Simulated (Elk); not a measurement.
Runs of Elk 11.2.3 (patched build) on GaP. It takes space group F-43m (No. 216, cubic). Conventional cell: a = 5.451 Å, b = 5.451 Å, c = 5.451 Å, α = 90.00°, β = 90.00°, γ = 90.00°. Ga (site symmetry -43m) has 4 P at 2.36 Å as nearest neighbours. P (site symmetry -43m) has 4 Ga at 2.36 Å as nearest neighbours. 

```csv
task,level,potentials or basis,gmaxvr,lmaxapw,nxlo,lorbcnd,band path,rgkmax,gap on the mesh (eV)
band structure,PBEsol,APW+lo,14,9,-,-,G-X-W-K-G-L-U-W-L-K,8,1.51
single point,PBEsol,APW+lo converged,20,10,2,yes,-,10,(a)
band structure,PBE,APW+lo,14,9,-,-,G-X-W-K-G-L-U-W-L-K,8,1.64
band structure,LDA,APW+lo,14,9,-,-,G-X-W-K-G-L-U-W-L-K,8,1.49
```

Alike in all rows: no spin polarisation; cell as given; k mesh 8 × 8 × 8; smearing fermi-dirac 0.05 eV.

Q: Estimate the missing entries.

A: (a) 1.52.

Caveats: some core charge leaks from the spheres.

A k mesh can miss the band edges, and the runs leave out spin-orbit coupling on Ga.

Time and hardware: 4 timed runs behind this (inputs of 2 atoms) needed 20 to 69 s of wall time each, on 2 to 4 threads of AMD EPYC 7R43 (Zen 3) or Intel Xeon Platinum 8488C (Sapphire Rapids). The hosts were shared with other jobs, which can slow a run.
